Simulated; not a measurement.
# NbInSe2: varying the input

Aim: change settings of a sound input for NbInSe2 at random, sound and unsound, see how each run ends, and step back from each failure until it runs.

Computed with an electronic-structure code (DFT PBE, scalar-relativistic, plane waves, PAW for the reference; the trials change it, as their inputs show, unless a step's input says otherwise).

3 further runs of the same task are left out: 1 that didn't finish, 2 set aside as unsound or not needed.

### 1 Starting point

It takes space group P-6m2 (No. 187, hexagonal). Conventional cell: a = 3.460 Å, b = 3.460 Å, c = 9.308 Å, α = 90.00°, β = 90.00°, γ = 120.00°. Nb (site symmetry -6m2) is surrounded by 6 Se at 2.60 Å. In (site symmetry -6m2) is surrounded by 2 Se at 2.99 Å. Se (site symmetry 3m) has 3 Nb at 2.60 Å and 1 In at 2.99 Å as nearest neighbours.

As a file:

```
Nb In Se
1.0
     3.45982    0.00000    0.00000
    -1.72991    2.99629    0.00000
     0.00000    0.00000    9.30757
Nb In Se
1 1 2
Direct
  0.00000 0.00000 0.50000
  0.66667 0.33333 0.00000
  0.66667 0.33333 0.67903
  0.66667 0.33333 0.32097
```

The structure comes from the Materials Project (structure only); it is used as listed.

### 2 The reference input

Contents of input.yaml:

```yaml
crystal:
  lattice:
    - [3.4598176365, 0.0, 0.0]
    - [-1.7299088183, 2.9962899657, 0.0]
    - [0.0, 0.0, 9.30756995]
  atoms:
    - { symbol: Nb, position: [0.0, 0.0, 0.5] }
    - { symbol: In, position: [0.66666667, 0.33333333, 0.0] }
    - { symbol: Se, position: [0.66666667, 0.33333333, 0.6790285] }
    - { symbol: Se, position: [0.66666667, 0.33333333, 0.3209715] }
basis:
  ecutwfc: 420
kpoints:
  mp_grid: { grid: [6, 6, 2] }
hamiltonian:
  xc: pbe
scf:
  occupations: { method: gaussian, width: 0.1 }
output:
  forces: true
  stress: true
  eigenvalues: true
```

It was run beforehand and gave: -5272.7692 eV/atom at zero smearing, pressure 0.23 GPa, largest force 0.006 eV/Å, no gap on the mesh, in 7 SCF cycles and 7.4 s.

The inputs are trials, many of them unsound on purpose. Their numbers show the effect of the settings and aren't properties of the material. Energies are extrapolated to zero smearing. Many trials also carry a cap on SCF cycles, which stays when other changes are undone.

### 3 Trial 1

Contents of input.yaml:

```yaml
crystal:
  lattice:
    - [3.4598176365, 0.0, 0.0]
    - [-1.7299088183, 2.9962899657, 0.0]
    - [0.0, 0.0, 9.30756995]
  atoms:
    - { symbol: Nb, position: [0.0, 0.0, 0.5] }
    - { symbol: In, position: [0.6666666667, 0.3333333333, 0.0] }
    - { symbol: Se, position: [0.6666666667, 0.3333333333, 0.6790285] }
    - { symbol: Se, position: [0.6666666667, 0.3333333333, 0.3209715] }
basis:
  ecutwfc: 420
kpoints:
  mp_grid: { kspacing: 0.83 }
hamiltonian:
  xc: pbe
scf:
  occupations: { method: gaussian, width: 0.1 }
  max_iter: 80
  convergence: { dr2_threshold: "1e-9 eV" }
output:
  forces: true
  stress: true
  eigenvalues: true
  dos: {}
```

The run is started by

```
> dft run input.yaml --threads 1 --pin off --max-ram 1331MiB --backend cpu --events-out ev --progress --plain --runs-dir out
```

Log (excerpt; [...] marks lines left out):

```text
Warning: output.stress: scf.convergence.dr2_threshold = 1e-9 eV is looser than the 4e-10 eV advised for a printed stress (1e-10 eV for each atom of the cell: 4). What an SCF threshold leaves in a stress goes as its square root, and in the free energy as the threshold itself, and one [...]
Warning: RAYON_NUM_THREADS=1 ignored (pool sized by the plan → 1); use --threads N
[...]
Pseudopotentials: kind: paw
Pseudopotential: Nb, paw, valence charge 13, recommended cutoff 420 eV (normal), Nb.paw
Pseudopotential: In, paw, valence charge 13, recommended cutoff 420 eV (normal), In.paw
Pseudopotential: Se, paw, valence charge 16, recommended cutoff 420 eV (normal), Se.paw
Functional definition: PBE
[...]
Crystal: 4 atoms, lattice volume = 96.488 Å³
Basis set: ecut = 420 eV, 1885 PW (Γ), exchange–correlation on 48×48×128 points (8 copies of the dense FFT grid, shifted against one another)
Bands: 35, of which v1, the nominal top of the filled ones, is band 29 counted from 1 (28 counted from 0)
Symmetry: 12 space group operations
Space group: P-6m2 (ITA 187), of the structure as read, at distance tolerance 4.6e-5 Å
k-points: 3 of 9 (time reversal used)
[...]
SCF iter   1: F=—  HF=-21091.190501 eV  |F-HF|=—  |Δ(HF+E_count)|=         —  Δρ=4.67e-3  dr2=2.23e-2  ethr=1.77e-3  ⟨swp⟩=5.7  Hψ=386  notcnv=0
[...]
SCF iter  11: F=-21091.192152 eV  HF=-21091.192152 eV  |F-HF|=1.31e-9  |Δ(HF+E_count)|=   6.48e-9  Δρ=9.08e-7  dr2=4.58e-10  ethr=1.72e-12  ⟨swp⟩=8.0  Hψ=405  notcnv=0
[...]
SCF converged after 11 iterations
Free energy (F): -21091.192152 eV
[...]
E sigma→0 (E₀):  -21091.185883 eV
Entropy (-TS):   -0.012540 eV (-3.135 meV/atom)
Fermi energy:    10.484001 eV
[...]
--- Forces (eV/Å), atoms counted from 1 ---
  atom   1  Nb     0.00000000     0.00000000     0.00000000
  atom   2  In     0.00000000     0.00000000     0.00000000
  atom   3  Se     0.00000000     0.00000000    -0.35763064
  atom   4  Se     0.00000000     0.00000000     0.35763064
[...]
--- Stress (GPa, compression-positive) ---
        2.062961       0.000000       0.000000
        0.000000       2.062961       0.000000
        0.000000       0.000000      -3.986987
  P = ⅓ Tr σ = 0.0463 GPa (0.463 kbar)
--- Band table (eV) ---
[...]
```

Wall time 4.3 s (1 thread of an x86-64 CPU, shared host); peak memory 0.35 GiB.

The run converges in 11 SCF iterations on 3 irreducible k-points: energy 27.3 meV per atom below the reference, pressure 0.05 GPa, largest force 0.358 eV/Å, no gap on the mesh. It warns that the typed SCF threshold is loose for the stress.

### 4 Trial 2

Contents of input.yaml:

```yaml
crystal:
  lattice:
    - [3.4598176365, 0.0, 0.0]
    - [-1.7299088183, 2.9962899657, 0.0]
    - [0.0, 0.0, 9.30756995]
  atoms:
    - { symbol: Nb, position: [0.0, 0.0, 0.5] }
    - { symbol: In, position: [0.666667, 0.333333] }
    - { symbol: Se, position: [0.666667, 0.333333, 0.679028] }
    - { symbol: Se, position: [0.666667, 0.333333, 0.320972] }
basis:
  ecutwfc: 420
kpoints:
  mp_grid: { grid: [6, 6, 2] }
hamiltonian:
  xc: pbe
scf:
  occupations: { method: gaussian, width: 0.1 }
  max_iter: 2
output:
  forces: true
  stress: true
  eigenvalues: true
```

The run is started by

```
> dft run input.yaml --threads 1 --pin off --max-ram 1331MiB --backend cpu --events-out ev --progress --plain --runs-dir out
```

Log:

```text
Error: YAML parse error: error: line 8 column 21: invalid length 2, expected an array of length 3
  --> <input>:8:21
   |
 6 |   atoms:
 7 |     - { symbol: Nb, position: [0.0, 0.0, 0.5] }
 8 |     - { symbol: In, position: [0.666667, 0.333333] }
   |                     ^ invalid length 2, expected an array of length 3
 9 |     - { symbol: Se, position: [0.666667, 0.333333, 0.679028] }
10 |     - { symbol: Se, position: [0.666667, 0.333333, 0.320972] }
   |
```

Wall time 0.03 s (1 thread, shared host); peak memory 0.05 GiB.

The program refuses the input.

### 5 Trial 2, with the structure set back

Changes to input.yaml since step 4:

```diff
@@ -7,5 +7,5 @@
     - { symbol: Nb, position: [0.0, 0.0, 0.5] }
-    - { symbol: In, position: [0.666667, 0.333333] }
-    - { symbol: Se, position: [0.666667, 0.333333, 0.679028] }
-    - { symbol: Se, position: [0.666667, 0.333333, 0.320972] }
+    - { symbol: In, position: [0.6666666667, 0.3333333333, 0.0] }
+    - { symbol: Se, position: [0.6666666667, 0.3333333333, 0.6790285] }
+    - { symbol: Se, position: [0.6666666667, 0.3333333333, 0.3209715] }
 basis:
```

The run is started by

```
> dft run input.yaml --threads 1 --pin off --max-ram 1331MiB --backend cpu --events-out ev --progress --plain --runs-dir out
```

Log:

```text
Warning: RAYON_NUM_THREADS=1 ignored (pool sized by the plan → 1); use --threads N
Engine: dft, x86_64-unknown-linux-gnu
Pseudopotentials: kind: paw
Pseudopotential: Nb, paw, valence charge 13, recommended cutoff 420 eV (normal), Nb.paw
Pseudopotential: In, paw, valence charge 13, recommended cutoff 420 eV (normal), In.paw
Pseudopotential: Se, paw, valence charge 16, recommended cutoff 420 eV (normal), Se.paw
Functional definition: PBE
  parameter kappa = 0.804
  parameter beta = 0.06672455060314922
  exchange = pbe_x(kappa = kappa, mu = beta*pi^2/3)
  correlation = pbe_c(beta = beta)
Crystal: 4 atoms, lattice volume = 96.488 Å³
Basis set: ecut = 420 eV, 1885 PW (Γ), exchange–correlation on 48×48×128 points (8 copies of the dense FFT grid, shifted against one another)
Bands: 35, of which v1, the nominal top of the filled ones, is band 29 counted from 1 (28 counted from 0)
Symmetry: 12 space group operations
Space group: P-6m2 (ITA 187), of the structure as read, at distance tolerance 4.6e-5 Å
k-points: 14 of 72 (time reversal used)
Non-local potential: Nb, projectors of the file, l = 0: 3, l = 1: 2, l = 2: 2, l = 3: 1
Non-local potential: In, projectors of the file, l = 0: 2, l = 1: 2, l = 2: 2, l = 3: 2
Non-local potential: Se, projectors of the file, l = 0: 2, l = 1: 2, l = 2: 3, l = 3: 1
PAW form: soft (Blöchl's): semilocal exchange-correlation on the pseudo side does not see the compensation charge
PAW one-centre angular grid: Nb, 590 points (default); XC on 64 Gauss nodes
PAW one-centre angular grid: In, 590 points (default); XC on 64 Gauss nodes
PAW one-centre angular grid: Se, 590 points (default); XC on 64 Gauss nodes
Initial density: superposition of atomic densities (neutral atoms: chi_scale 0, normalization atom), corrected by the library's trained network
Initial wavefunctions: pseudopotential atomic-orbital guess
Functional: x = pbe(κ = 0.804, μ = 0.2195149727645171), c = pbe(β = 0.06672455060314922)
SCF iter   1: F=—  HF=-21091.078711 eV  |F-HF|=—  |Δ(HF+E_count)|=         —  Δρ=3.89e-3  dr2=4.06e-2  ethr=1.77e-3  ⟨swp⟩=4.6  Hψ=4537  notcnv=0
preconditioner: auto → LDOS  [metal: Δε(μ)=0.069 eV  Ē_g=10.971 eV  σ=0.100 eV  W_gap=0.37  n_scr=36 (ndim 8)  ℏωp=20.7 eV  f_vac=0.029  D(μ)=1.16/eV (n_scr^D=4)  β→1.0]
SCF iter   2: F=—  HF=-21091.081905 eV  |F-HF|=—  |Δ(HF+E_count)|=   3.19e-3  Δρ=1.79e-3  dr2=2.91e-2  ethr=7.00e-5  ⟨swp⟩=4.1  Hψ=2697  notcnv=0
Error: did not converge after 2 iterations: dr2 = 2.91e-2 (threshold 1.00e-7), under the density mixer `msr1`, which `scf.mixing.algorithm: auto` chose by the deck's other keys (type `scf.mixing.algorithm: msr1` to keep it); raise `scf.max_iter`, which need not help a stalled SCF, or adjust the mixing (`scf.mixing`) or, under a smearing, its width (`scf.occupations.width`, in either direction: another width is another result); this SCF holds its density and magnetisation to the symmetry operations that it keeps, and cannot end on a state that breaks one of them: if the state sought breaks one, re-run with `crystal.symmetry.detect: false`, without `crystal.symmetry.time_reversal: true`, on a non-collinear deck whose state breaks time reversal, with `crystal.symmetry.time_reversal: false` beside it (there exact exchange or a DFT+U term alone can polarise the run; a magnetic state wants starting moments), where the deck allows it (that run may end on another state, and need not converge either); this run sums exchange and correlation on more points than the dense box has (`basis.xc_grid`), where a deck that converges on the dense box may not converge: try another level (where the key is left out runs that use forces, runs that use the stress, dielectric runs by a finite field, finite-displacement phonons, runs of phonons.displacement_patterns under a GGA or a meta-GGA, phonons by method: dfpt, dielectric runs by the response, runs on support functions, runs on PAW files under a meta-GGA or a hybrid on one, runs at kind: all_electron or under a hybrid on a GGA, runs under a text's formulas of a gradient, and runs on PAW files that evaluate rPW86 or Becke's exchange or LYP's correlation can take a finer level, which can go by the root key accuracy; a number is taken as typed), or, where it is served, `1`, the dense box, on which forces and the stress change with where the atoms sit on the grid; a lower level also moves a field's Born charges, by the response (dielectric, § Limitations, in the input reference) or by a finite field; under a meta-GGA, try another mixer (`scf.mixing.algorithm: anderson` or `broyden`); mind that the stability of the state on which such a run converges can go unchecked at the default of `scf.lower_state_search`; see `basis.xc_grid`, Limitations — the other mixer that `auto` picks from is left to try (`scf.mixing.algorithm: broyden`); it can need more iterations, either can converge an SCF that the other leaves open, and the two can end on different states; the input reference at `scf.mixing.algorithm` says more, and from which start to try it
```

Wall time 5.3 s (1 thread of an x86-64 CPU, shared host); peak memory 0.34 GiB.

The run stops unconverged after 2 SCF iterations.

With the SCF limits set back no drawn change is left, and the reference run shows that this converges.

### 6 Trial 3

Contents of input.yaml:

```yaml
crystal:
  lattice:
    - [3.5715009493, 0.0, 0.0]
    - [-1.7857504747, 3.0930105517, 0.0]
    - [0.0, 0.0, 9.6080193826]
  atoms:
    - { symbol: Nb, position: [0.0, 0.0, 0.5] }
    - { symbol: In, position: [0.6666666667, 0.3333333333, 0.0] }
    - { symbol: Se, position: [0.6666666667, 0.3333333333, 0.6790285] }
    - { symbol: Se, position: [0.6666666667, 0.3333333333, 0.3209715] }
basis:
  ecutwfc: 420
kpoints:
  mp_grid: { grid: [3, 3, 1], shift: [0.5, 0.5, 0] }
hamiltonian:
  xc: pbe
scf:
  occupations: { method: gaussian, width: 0.1 }
  max_iter: 30
  convergence: { dr2_threshold: "1e-5 eV" }
output:
  forces: true
  stress: true
  eigenvalues: true
```

The run is started by

```
> dft run input.yaml --threads 1 --pin off --max-ram 1331MiB --backend cpu --events-out ev --progress --plain --runs-dir out
```

Log (excerpt; [...] marks lines left out):

```text
Warning: crystal.symmetry: narrowed to the stabiliser of the k-point mesh — unitary ops 12 → 4; excluded 8 operations that carry a point of the 3×3×1 mesh (shift [0.5, 0.5, 0]) off the mesh (the run samples exactly the mesh kpoints.mp_grid names, as under crystal.symmetry.detect: false, [...]
Warning: scf.convergence.dr2_threshold = 1e-5 eV is looser than this run's default, which is 1e-7 eV or tighter. The error in the forces grows as the threshold's square root, so leave the key out unless less accurate forces are enough
Warning: output.stress: scf.convergence.dr2_threshold = 1e-5 eV is looser than the 4e-10 eV advised for a printed stress (1e-10 eV for each atom of the cell: 4). What an SCF threshold leaves in a stress goes as its square root, and in the free energy as the threshold itself, and one [...]
Warning: RAYON_NUM_THREADS=1 ignored (pool sized by the plan → 1); use --threads N
[...]
Pseudopotentials: kind: paw
Pseudopotential: Nb, paw, valence charge 13, recommended cutoff 420 eV (normal), Nb.paw
Pseudopotential: In, paw, valence charge 13, recommended cutoff 420 eV (normal), In.paw
Pseudopotential: Se, paw, valence charge 16, recommended cutoff 420 eV (normal), Se.paw
Functional definition: PBE
[...]
Crystal: 4 atoms, lattice volume = 106.137 Å³
Basis set: ecut = 420 eV, 2043 PW (Γ), exchange–correlation on 48×48×144 points (8 copies of the dense FFT grid, shifted against one another)
Bands: 35, of which v1, the nominal top of the filled ones, is band 29 counted from 1 (28 counted from 0)
Symmetry: 4 space group operations
k-points: 4 of 9 (time reversal used)
[...]
SCF iter   1: F=—  HF=-21091.291109 eV  |F-HF|=—  |Δ(HF+E_count)|=         —  Δρ=5.45e-3  dr2=1.24e-1  ethr=1.77e-3  ⟨swp⟩=6.0  Hψ=522  notcnv=0
[...]
SCF iter   6: F=-21091.291731 eV  HF=-21091.291732 eV  |F-HF|=1.21e-6  |Δ(HF+E_count)|=   7.34e-7  Δρ=2.68e-5  dr2=1.83e-6  ethr=1.72e-8  ⟨swp⟩=5.8  Hψ=512  notcnv=0
[...]
SCF converged after 6 iterations
Free energy (F): -21091.291731 eV
[...]
E sigma→0 (E₀):  -21091.285384 eV
Entropy (-TS):   -0.012694 eV (-3.174 meV/atom)
Fermi energy:    8.946830 eV
[...]
--- Forces (eV/Å), atoms counted from 1 ---
  atom   1  Nb     0.15179699    -0.08764003     0.00000000
  atom   2  In     0.02388510    -0.01379007     0.00000000
  atom   3  Se    -0.08782288     0.05070456    -0.95448303
  atom   4  Se    -0.08782288     0.05070456     0.95448303
[...]
--- Stress (GPa, compression-positive) ---
       -5.134855       0.166111       0.000000
        0.166111      -4.943047       0.000000
        0.000000       0.000000      -8.904614
  P = ⅓ Tr σ = -6.3275 GPa (-63.275 kbar)
--- Band table (eV) ---
[...]
```

Run time: 3.3 s. Hardware: 1 thread of an x86-64 CPU, shared host; peak memory 0.36 GiB.

The run converges in 6 SCF iterations on 4 irreducible k-points: energy 52.1 meV per atom below the reference, pressure -6.33 GPa, largest force 0.960 eV/Å, no gap on the mesh. It warns that the SCF threshold is loose for the forces; that the mesh lowers the symmetry; that the typed SCF threshold is loose for the stress.

### 7 Trial 4

Contents of input.yaml:

```yaml
crystal:
  lattice:
    - [3.549722963, 0.0, 0.0]
    - [-1.7748614815, 3.0741502623, 0.0]
    - [0.0, 0.0, 9.5494324419]
  atoms:
    - { symbol: Nb, position: [0.0, 0.0, 0.5], spin: 5.0 }
    - { symbol: In, position: [0.6666666667, 0.3333333333, 0.0] }
    - { symbol: Se, position: [0.6666666667, 0.3333333333, 0.6790285] }
    - { symbol: Se, position: [0.6666666667, 0.3333333333, 0.3209715] }
basis:
  ecutwfc: 420
kpoints:
  mp_grid: { kspacing: 0.68 }
hamiltonian:
  xc: pbesol
scf:
  occupations: { method: gaussian, width: "0.02 Ry" }
  lower_state_search: "off"
output:
  forces: true
  stress: true
  eigenvalues: true
  populations: true
magnetization:
  spin_polarized: true
```

The run is started by

```
> dft run input.yaml --threads 1 --pin off --max-ram 1331MiB --backend cpu --events-out ev --progress --plain --runs-dir out
```

Log (excerpt; [...] marks lines left out):

```text
Warning: RAYON_NUM_THREADS=1 ignored (pool sized by the plan → 1); use --threads N
[...]
Pseudopotentials: kind: paw
Pseudopotential: Nb, paw, valence charge 13, recommended cutoff 420 eV (normal), Nb.paw
Pseudopotential: In, paw, valence charge 13, recommended cutoff 420 eV (normal), In.paw
Pseudopotential: Se, paw, valence charge 16, recommended cutoff 420 eV (normal), Se.paw
Functional definition: PBEsol
[...]
Crystal: 4 atoms, lattice volume = 104.207 Å³
Basis set: ecut = 420 eV, 2017 PW (Γ), exchange–correlation on 48×48×128 points (8 copies of the dense FFT grid, shifted against one another)
Bands: 38, of which v1, the nominal top of the filled ones, is band 29 counted from 1 (28 counted from 0)
Symmetry: 12 space group operations
Space group: P-6m2 (ITA 187), of the structure as read, at distance tolerance 4.7e-5 Å
Magnetic group: BNS 187.209 (UNI 1439), of the structure as read, at distance tolerance 4.7e-5 Å
k-points: 4 of 16 (time reversal used)
[...]
Starting moments: Σ|m| = 5 μB on 1 of 4 sites
[...]
WARN: the starting moments were not kept: the SCF closed with an absolute magnetisation of 2.9e-6 μB, where they sum to 5 μB in size (1 site). That is at most 0.1 of that sum. Measured as dr2_m measures the in/out step, that magnetisation stands 1.4e-12 eV from none, at or under the [...]
Per-site moments (μB) at R_I (Å): [(-9.702799950780645e-7, 1.100917615873541), (-1.7668317425157218e-8, 1.2643519576979385), (-6.742667336759753e-8, 1.100917615873541), (-6.7426673173154e-8, 1.100917615873541)]
Free energy (F): -20872.331397 eV
[...]
E sigma→0 (E₀):  -20872.293554 eV
Entropy (-TS):   -0.075684 eV (-18.921 meV/atom)
Fermi energy:    9.073794 eV
[...]
--- Forces (eV/Å), atoms counted from 1 ---
  atom   1  Nb     0.00000000     0.00000000     0.00000000
  atom   2  In     0.00000000     0.00000000     0.00000000
  atom   3  Se     0.00000000     0.00000000    -1.13332218
  atom   4  Se     0.00000000     0.00000000     1.13332218
[...]
--- Stress (GPa, compression-positive) ---
       -6.910145      -0.000000       0.000000
        0.000000      -6.910145       0.000000
        0.000000       0.000000     -11.711951
  P = ⅓ Tr σ = -8.5107 GPa (-85.107 kbar)
--- Band table (eV; the first three rows and the last of 8) ---
[...]
--- Löwdin populations: 4 sites ---
  site symbol       q [e]    m [muB]
     0     Nb     12.6911    -0.0000
     1     In     12.9469    -0.0000
     2     Se     16.1001    -0.0000
     3     Se     16.1001    -0.0000
  spilling = 0.002792 (of n_electrons = 58.000000)
```

Wall time 12 s (1 thread of an x86-64 CPU, shared host); peak memory 0.39 GiB.

The run converges in 18 SCF iterations on 4 irreducible k-points: pressure -8.51 GPa, largest force 1.133 eV/Å, no gap on the mesh, cell moment 0.00 μB. It warns that the starting moments were lost.

[end of part 1 of 2]
